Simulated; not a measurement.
The following input was run with an electronic-structure code.

```yaml
crystal:
  lattice:
    - [3.8516146, 0.0, 0.0]
    - [0.0, 4.2089146, 0.0]
    - [0.0, 0.0, 3.8516146]
  atoms:
    - { symbol: Tl, position: [0.0, -0.0251889169, 0.0] }
    - { symbol: Br, position: [0.5, 0.5251889169, 0.5] }
basis:
  ecutwfc: 420
kpoints:
  mp_grid: { grid: [8, 8, 8] }
hamiltonian:
  xc: pbe
scf:
  occupations: { method: gaussian, width: 0.02 }
output:
  forces: true
  stress: true
  eigenvalues: true
```

Run as
```bash
dft run input.yaml --threads 1 --pin off --max-ram 1331MiB --backend cpu --events-out ev --progress --plain --runs-dir out
```

The calculation used an electronic-structure code, DFT PBE, scalar-relativistic, plane waves, PAW.

From the run's log, abridged:

```
Pseudopotentials: kind: paw
Pseudopotential: Tl, paw, valence charge 13, recommended cutoff 420 eV (normal)
Pseudopotential: Br, paw, valence charge 7, recommended cutoff 420 eV (normal)
Functional definition: PBE
Crystal: 2 atoms, lattice volume = 62.439 Å³
Basis set: ecut = 420 eV, 1231 PW (Γ), exchange–correlation on 54×60×54 points (8 copies of the dense FFT grid, shifted against one another)
Bands: 14, of which v1, the nominal top of the filled ones, is band 10 counted from 1 (9 counted from 0)
Symmetry: 8 space group operations
Space group: P4mm (ITA 99), of the structure as read, at distance tolerance 4.0e-5 Å
k-points: 75 of 512 (time reversal used)
Initial density: superposition of atomic densities (neutral atoms: chi_scale 0, normalization atom), corrected by the library's trained network
Initial wavefunctions: pseudopotential atomic-orbital guess
Functional: x = pbe(κ = 0.804, μ = 0.21951497), c = pbe(β = 0.06672455)
SCF iter   1: F=—  HF=-14228.959270 eV  |F-HF|=—  |Δ(HF+E_count)|=         —  Δρ=6.27e-4  dr2=4.23e-4  ethr=1.77e-3  ⟨swp⟩=6.7  Hψ=6164  notcnv=0
SCF iter   2: F=—  HF=-14228.958721 eV  |F-HF|=—  |Δ(HF+E_count)|=   5.49e-4  Δρ=8.25e-4  dr2=9.27e-4  ethr=2.12e-6  ⟨swp⟩=3.3  Hψ=3230  notcnv=0
SCF iter   3: F=—  HF=-14228.958513 eV  |F-HF|=—  |Δ(HF+E_count)|=   2.08e-4  Δρ=4.34e-4  dr2=2.42e-4  ethr=2.12e-6  ⟨swp⟩=2.2  Hψ=1338  notcnv=0
SCF iter   4: F=—  HF=-14228.958474 eV  |F-HF|=—  |Δ(HF+E_count)|=   3.86e-5  Δρ=7.51e-5  dr2=3.19e-6  ethr=1.21e-6  ⟨swp⟩=2.0  Hψ=1688  notcnv=0
SCF iter   5: F=—  HF=-14228.958493 eV  |F-HF|=—  |Δ(HF+E_count)|=   1.87e-5  Δρ=7.11e-5  dr2=6.89e-6  ethr=1.59e-8  ⟨swp⟩=2.1  Hψ=1809  notcnv=0
SCF iter   6: F=—  HF=-14228.958491 eV  |F-HF|=—  |Δ(HF+E_count)|=   2.19e-6  Δρ=1.19e-5  dr2=1.88e-7  ethr=1.59e-8  ⟨swp⟩=2.0  Hψ=1800  notcnv=0
SCF iter   7: F=-14228.958491 eV  HF=-14228.958491 eV  |F-HF|=3.49e-8  |Δ(HF+E_count)|=   4.39e-8  Δρ=5.89e-6  dr2=4.59e-8  ethr=5.00e-10  ⟨swp⟩=4.1  Hψ=3653  notcnv=0
SCF 1 converged in 7 iterations: F = -14228.958491 eV  dr2 = 4.59e-8
SCF converged after 7 iterations
Free energy (F): -14228.958491 eV
Harris-Foulkes:  -14228.958491 eV  (|F-HF|=3.49e-8)
Internal energy: -14228.958491 eV  (E = F + TS)
E sigma→0 (E₀):  -14228.958491 eV
Fermi energy:    6.175810 eV
--- Per-component energies (eV) ---
  E_band       = -39.651791
  E_kinetic    = 465.051110
  E_local      = -1220.888555  (includes V_loc(G=0)·N_el)
  E_nonlocal   = 388.156336
  E_hartree    = 427.386103
  E_xc         = -495.718051
  E_vxc        = -245.939327  (∫ρ·V_xc dr)
  E_paw        = -12408.605234  (= ΣΔE_a)
  E_vpaw       = -280.802926  (= ΣTr[D̂ρ^β])
  E_aug_tail   = 0.000033  (compensation charges beyond the density's cutoff)
  E_ewald      = -1384.340233
  E_smearing   =  0.000000  (= −TS)
--- Forces (eV/Å), atoms counted from 1 ---
  atom   1  Tl     0.00000000     0.06019714     0.00000000
  atom   2  Br     0.00000000    -0.06014466     0.00000000
--- Stress (GPa, compression-positive) ---
        2.407867       0.000000       0.000000
        0.000000       0.399402       0.000000
        0.000000       0.000000       2.407867
  P = ⅓ Tr σ = 1.7384 GPa (17.384 kbar)
--- Band table (eV; the first three rows and the last of 75) ---
  k-point 0: bands = ["-8.5389", "-4.8997", "-4.8219", "-4.6687", "-4.6687", "-4.6681", "0.5643", "3.5577", "4.1477", "4.1477", "11.2884", "12.6078", "12.8130", "12.8130"]
  k-point 1: bands = ["-8.4998", "-4.8820", "-4.8109", "-4.6804", "-4.6796", "-4.6671", "0.4645", "3.6270", "4.1539", "4.2143", "11.0465", "11.5414", "12.6723", "12.7268"]
  k-point 2: bands = ["-8.4021", "-4.8555", "-4.7697", "-4.7079", "-4.7062", "-4.6642", "0.2008", "3.8023", "4.3233", "4.3827", "9.3716", "11.1054", "12.2909", "12.7288"]
  k-point 74: bands = ["-7.9680", "-4.8336", "-4.7991", "-4.7991", "-4.6159", "-4.5965", "2.5636", "3.1734", "3.1734", "3.4731", "7.3135", "7.3135", "7.7706", "17.0946"]
```

The calculation finished and met its thresholds.

Spin–orbit coupling is left out, which can shift energies with elements as heavy as these.

Time and hardware: the PBE single point behind this (2 atoms in its input) took 11 s of wall time on one thread (processor not recorded). The program was a development build.
